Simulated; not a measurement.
In₂Pt, DFT, PBEsol, all-electron PAW with datasets made for the crystal, scalar-relativistic, run on 1 thread of Intel(R) Xeon(R) 6975P-C (Granite Rapids) on a shared host.

The cell is COD entry 9009697, as deposited and not checked against the literature; nothing was relaxed. The listed cell was then made from it by scaling, straining or moving an atom.

Command: `dft run input.yaml --threads 1 --pin off --max-ram 4096MiB --backend cpu --events-out ev --progress --plain --runs-dir out`

```yaml
crystal:
  lattice:
    - [0.0, 3.244408001, 3.244408001]
    - [3.244408001, 0.0, 3.244408001]
    - [3.244408001, 3.244408001, 0.0]
  atoms:
    - { symbol: In, position: [0.25, 0.25, 0.25] }
    - { symbol: In, position: [0.75, 0.75, 0.75] }
    - { symbol: Pt, position: [0.0, 0.0, 0.0] }
kpoints:
  mp_grid: { grid: [11, 11, 11] }
scf:
  occupations: { method: fermi_dirac, width: 0.08 }
hamiltonian:
  xc: pbesol
  pseudopotentials: { kind: all_electron, datasets: crystal }
output:
  forces: true
  stress: true
  eigenvalues: true
  efg: { contact_densities: true }
```

(1) How large is the problem that the program sets up?

(2) About how long does it take, and how much memory does it use?

(3) And the same cell and mesh by PAW with the default files, asked for forces, stress, eigenvalues, efg, write_density, write_potential, elf, on the same hardware?

Results:

(1) 56 irreducible k-points, 645 plane waves at Γ, 22 bands.

(2) 14 s of wall time for 11 SCF iterations, with a peak of 0.76 GiB. Times on shared machines scatter by tens of per cent.

(3) 5 s, peak memory 0.53 GiB.
